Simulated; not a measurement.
The system is CO2.

```xyz
6
Lattice="4.2272 0.0000 0.0000 0.0000 4.2272 0.0000 0.0000 0.0000 4.6878" Properties=species:S:1:pos:R:3 pbc="T T T"
O     3.4022    3.4022    0.0000
O     0.8250    0.8250    0.0000
O     2.9386    1.2886    2.3439
O     1.2886    2.9386    2.3439
C     0.0000    0.0000    0.0000
C     2.1136    2.1136    2.3439
```

The cell comes from a database or a generator and needn't be the stable form of this composition.

| Quantity | Value |
| --- | --- |
| Program | unnamed code |
| Task | relaxation of cell and atoms |
| Functional | revPBE |
| Potentials or basis | built-in PAW |
| Cutoff | 420 eV (not typed: the program's choice for these potentials) |
| k mesh | 6 × 6 × 6 |
| Occupations | fermi-dirac, width 0.05 eV |
| Spin | no spin polarisation |

At the start: volume 13.96 Å³/atom.

**Question.** Where does the relaxation end?

**Answer.** It ends after 28 steps and the volume is 25.37 Å³/atom (+81.7 %); space group P4_2/mnm (No. 136, to 0.05 Å).

The path:
| step | energy change (eV) | largest force (eV/Å) | volume (Å³) |
| --- | --- | --- | --- |
| 1 | 0.0000 | 0.3197 | 83.77 |
| 2 | -0.1067 | 0.3812 | 96.57 |
| 3 | -0.1075 | 0.1252 | 97.31 |
| 4 | -0.1077 | 0.0004 | 97.36 |
| 5 | -0.2308 | 0.0097 | 97.36 |
| 6 | -0.2621 | 0.1177 | 105.10 |
| 7 | -0.1665 | 0.3720 | 118.95 |
| 8 | -0.2439 | 0.0546 | 111.54 |
| 9 | -0.2316 | 0.0034 | 113.27 |
| 10 | -0.2320 | 0.0006 | 113.25 |
| 11 | -0.3562 | 0.0089 | 113.25 |
| 12 | -0.3595 | 0.0099 | 117.19 |
| 13 | -0.2867 | 0.2791 | 132.27 |
| 14 | -0.3371 | 0.2022 | 125.47 |
| 15 | -0.3203 | 0.0026 | 128.41 |
| 16 | -0.4096 | 0.0032 | 128.41 |
| 17 | -0.4066 | 0.0094 | 131.37 |
| 18 | -0.3553 | 0.1803 | 144.04 |
| 19 | -0.3733 | 0.0942 | 141.12 |
| 20 | -0.3660 | 0.0008 | 142.35 |
| 21 | -0.3576 | 0.0083 | 143.73 |
| 22 | -0.3621 | 0.0006 | 143.07 |
| 23 | -0.4312 | 0.0038 | 143.07 |
| 24 | -0.4288 | 0.0010 | 144.49 |
| 25 | -0.4069 | 0.0630 | 151.98 |
| 26 | -0.4074 | 0.0010 | 151.85 |
| 27 | -0.4059 | 0.0037 | 152.22 |
| 28 | -0.4363 | 0.0057 | 152.22 |

Final structure:
```yaml
crystal:
  lattice:
    - [5.21951, 0.00000, 0.00000]
    - [0.00000, 5.21951, 0.00000]
    - [0.00000, 0.00000, 5.58727]
  atoms:
    - { symbol: O, position: [0.84104, 0.84104, 0.00000] }
    - { symbol: O, position: [0.15896, 0.15896, 0.00000] }
    - { symbol: O, position: [0.65896, 0.34104, 0.50000] }
    - { symbol: O, position: [0.34104, 0.65896, 0.50000] }
    - { symbol: C, position: [0.00000, 0.00000, 0.00000] }
    - { symbol: C, position: [0.50000, 0.50000, 0.50000] }
```

Caveat: the volume moved by over 15 %; the plane-wave basis is chosen anew once the cell has moved, so the energies of steps on either side of that aren't comparable; the pressure holds a Pulay correction of +0.4 GPa for the finite cutoff; the PAW data sets come from PBE, with cores solved anew for the run's functional, which leaves a small shift of forces and pressure.

The revPBE cell relaxation behind this (6 atoms in its input) needed 67 s of wall time on 2 threads of Arm Neoverse V2, with a peak memory of 0.44 GiB. The command was `dft run input.yaml --threads 2 --pin off --max-ram 5632MiB --backend cpu --events-out ev --progress --plain --runs-dir out`. The host was shared, and the program was a development build.
